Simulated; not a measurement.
Crystal: PtSe2 (Sudovikovite).

```
Pt Se
1.0
     3.72400    0.00000    0.00000
    -1.86200    3.22508    0.00000
     0.00000    0.00000    5.06200
Pt Se
1 2
Direct
  0.00000 0.00000 0.00000
  0.66667 0.33333 0.75000
  0.33333 0.66667 0.25000
```

- Program: an electronic-structure code
- Task: relaxation of cell and atoms
- Functional: BLYP
- Potentials or basis: built-in PAW
- Cutoff: 420 eV (not typed: the program's choice for these potentials)
- k mesh: 8 × 8 × 5
- Occupations: fermi-dirac, width 0.05 eV
- Spin: no spin polarisation

At the start: volume 20.27 Å³/atom.

Question: How do energy, volume and symmetry change on relaxing?

Answer: It ends after 33 steps and the volume is 38.49 Å³/atom (+90.0 %); space group P-3m1 (No. 164, to 0.05 Å).

Step by step:
```tsv
step	energy change (eV)	largest force (eV/Å)	volume (Å³)
1	0.0000	1.0276	60.80
2	-0.3086	0.3541	69.69
3	-0.3422	0.3087	73.22
4	-0.3794	0.1625	74.90
5	-0.3875	0.0172	76.05
6	-0.3880	0.0156	75.45
7	-0.3881	0.0012	75.46
8	-0.4065	0.0061	75.46
9	-0.4179	0.0072	77.19
10	-0.4313	0.0238	80.11
11	-0.4392	0.0198	83.03
12	-0.4400	0.0325	86.06
13	-0.4407	0.0017	85.43
14	-0.4407	0.0074	85.24
15	-0.4467	0.0055	85.24
16	-0.4497	0.0053	86.83
17	-0.4538	0.0271	89.95
18	-0.4565	0.0207	92.93
19	-0.4562	0.0243	96.13
20	-0.4568	0.0078	95.06
21	-0.4603	0.0091	95.06
22	-0.4617	0.0051	96.82
23	-0.4635	0.0060	100.14
24	-0.4646	0.0083	102.97
25	-0.4646	0.0089	103.35
26	-0.4645	0.0005	104.73
27	-0.4645	0.0022	104.89
28	-0.4669	0.0033	104.89
29	-0.4673	0.0012	106.09
30	-0.4681	0.0154	109.20
31	-0.4685	0.0198	112.30
32	-0.4681	0.0008	115.48
33	-0.4703	0.0017	115.48
```

Final structure:
```
Pt Se
1.0
     3.82036    0.00000    0.00000
    -1.91018    3.30853    0.00000
     0.00000    0.00000    9.13657
Pt Se
1 2
Direct
  0.00000 0.00000 0.00000
  0.66667 0.33333 0.85443
  0.33333 0.66667 0.14557
```

Caveat: the volume moved by over 15 %; the plane-wave basis is chosen anew once the cell has moved, so the energies of steps on either side of that aren't comparable; the volume moved by +90 % from the deposited cell, more than functionals usually miss; the PAW data sets come from PBE, with cores solved anew for the run's functional, which leaves a small shift of forces and pressure.

Cost: the BLYP cell relaxation behind this (3 atoms in its input) took 28 s of wall time on 2 threads of AMD EPYC 9R45 (Zen 5), with a peak memory of 0.54 GiB. The command was `dft run input.yaml --threads 2 --pin off --max-ram 5120MiB --backend cpu --events-out ev --progress --plain --runs-dir out`. The host was shared with other jobs. The program was a development build.
